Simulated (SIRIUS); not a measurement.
Crystal: HfS2.

```
Hf S
1.0
     3.63966    0.00000    0.00000
    -1.81983    3.15204    0.00000
     0.00000    0.00000    6.05556
Hf S
1 2
Cartesian
  0.0000 0.0000 0.0000
  0.0000 2.1014 1.4294
  1.8198 1.0507 4.6262
```

The cell is a database's computed one.

Base run:

- Program: SIRIUS 7.12.0
- Functional: PBE
- Potentials or basis: all-electron FP-LAPW (no relativity for the valence, core without relativity)
- Cutoff: 180 eV
- Basis: apw+lo standard
- k mesh: 8 × 8 × 5
- Occupations: fermi-dirac, width 0.05 eV
- Spin: no spin polarisation

Its results: band gap on the k mesh 1.02 eV, indirect (least direct gap 1.64 eV); largest force 0.563 eV/Å.

The run is repeated on the same cell with these changes: potentials or basis from all-electron FP-LAPW (no relativity for the valence, core without relativity) to all-electron FP-LAPW; valence relativity from none to iora. What comes out?

Band gap on the k mesh 1.20 eV, indirect (least direct gap 1.92 eV); largest force 0.208 eV/Å.

Caveats: spin-orbit coupling is left out, which moves the levels of the heavy elements; relativity is left out for the valence states, which matters for the heavier elements (some runs); relativity is left out for the core states (some runs).

Cost: of two timed runs behind this (PBE band structure; inputs of 3 atoms), the shorter needed 4.5 min of wall time and the longer 4.7 min, on one thread of Arm Neoverse V1. The hosts were shared with other jobs, which can slow a run.
